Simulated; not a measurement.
Method: DFT PBE, scalar-relativistic, plane waves, PAW. Cutoff 420 eV, Γ-centred meshes of about 0.25 Å⁻¹ or finer for metals and 0.3 Å⁻¹ for insulators (2π included), Gaussian smearing. No spin polarisation.

Relaxed structures of SnO2, with energies over the first row. Coordination counts O atoms around Sn (those within 1.25 times the shortest such distance or 1.15 times the sum of covalent radii).

```
#                         form        sites  V (Å³/atom)  coordination  ΔE (meV/atom)
1  cadmium chloride type, R-3m  Sn 3a; O 6c         14.9          Sn 6              0
2   cadmium iodide type, P-3m1  Sn 1a; O 2d         16.5          Sn 6              4
```

A further structure, relaxed alike:

```yaml
crystal:
  lattice:
    - [4.82734, 0.00000, 0.00000]
    - [0.00000, 4.82734, 0.00000]
    - [0.00000, 0.00000, 3.23804]
  atoms:
    - { symbol: Sn, position: [0.50000, 0.50000, 0.50000] }
    - { symbol: Sn, position: [0.00000, 0.00000, 0.00000] }
    - { symbol: O, position: [0.19347, 0.19347, 0.50000] }
    - { symbol: O, position: [0.30653, 0.69347, 0.00000] }
    - { symbol: O, position: [0.80653, 0.80653, 0.50000] }
    - { symbol: O, position: [0.69347, 0.30653, 0.00000] }
```

Question: Where does it fall in the ranking, and at what energy?

Answer: It is the lowest, 149 meV/atom below row 1, with space group P4_2/mnm (No. 136) and 12.6 Å³/atom; it is of the rutile type. Counting O atoms around Sn, this cell and row 1 both have Sn 6. Around Sn lie 6 O at 2.09 Å; around O lie 3 Sn at 2.09 Å.

No dispersion correction is applied, so the spacing and binding between layers, chains or molecules are poorly described (R-3m, P-3m1), and this can change margins and order among such cells. With atoms moved at random, the further cell came back. Row 1 and row 2 had no clear such test and can be saddle points. The further cell has the structure into which a cell as deposited in COD relaxes. Some structure types and database cells were kept out of the candidates from the start, so a known form may be missing.

Wall times, where recorded: PBE cell relaxation (5 runs, 3 to 6 atoms), 22 s to 3.3 min each on one thread; PBE phonon run, 6.2 min on 3 threads. They ran on Arm Neoverse V1. Launch command of the longest: `dft run input.yaml --threads 3 --pin off --max-ram 7680MiB --backend cpu --events-out ev --progress --plain --runs-dir out`. The times give a sense of scale, and aren't a controlled comparison. The hosts were shared with other jobs. The program was a development build.
